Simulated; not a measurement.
Runs of the program on TePd. It takes space group P6_3/mmc (No. 194, hexagonal). Conventional cell: a = 4.152 Å, b = 4.152 Å, c = 5.672 Å, α = 90.00°, β = 90.00°, γ = 120.00°. Around Te (site symmetry -6m2) lie 6 Pd at 2.79 Å. Pd (site symmetry -3m) is surrounded by 6 Te at 2.79 Å and 2 Pd at 2.84 Å.

```tsv
task	level	cell	cutoff (eV)	points for each segment of the path	gap on the mesh (eV)	pressure (GPa)	V0 of scaled cells (Å³/atom)	B0 (GPa)
single point	PBEsol	atoms moved at random, drawn with an rms of 0.05 Å	420	-	none	-0.5	-	-
single point	PBEsol	as given	420	-	none	(b)	-	-
equation of state	LDA	as given	420	-	-	-	(a)	126
equation of state	PBEsol	as given	420	-	-	-	21.04	116
band structure	r2SCAN	as given	500	14	none	3.1	-	-
```

Alike in all rows: potentials or basis built-in PAW; no spin polarisation; k mesh 7 × 7 × 5; smearing fermi-dirac 0.05 eV.

**Question.** Fill in the values left out.

**Answer.** (a) 20.56; (b) -0.7.

Caveats: the PAW data sets come from PBE, with cores solved anew for the run's functional, which leaves a small shift of forces and pressure (some runs); the cell was scaled at fixed shape and fractional positions, which overstates the stiffness of a crystal with free parameters, most of all of layers and chains (some runs); spin-orbit coupling is left out, which moves the levels of the heavy elements (some runs).

A k mesh can miss the band edges, and the runs leave out spin-orbit coupling on Pd, Te.

A gap of «none» marks a metal or a gap under the smearing width.

Wall times with 4 atoms in the input: PBEsol single point (2 runs), 2.5 to 21 s each on one thread; r2SCAN band structure, 16 s on 2 threads; PBEsol equation of state, 20 s on one thread; LDA equation of state, 20 s on 2 threads. They ran on AMD EPYC 7R43 (Zen 3) or Intel Xeon at 2.3 GHz. This isn't a like-for-like benchmark. The hosts were shared, so the times are rough. The program was a development build.
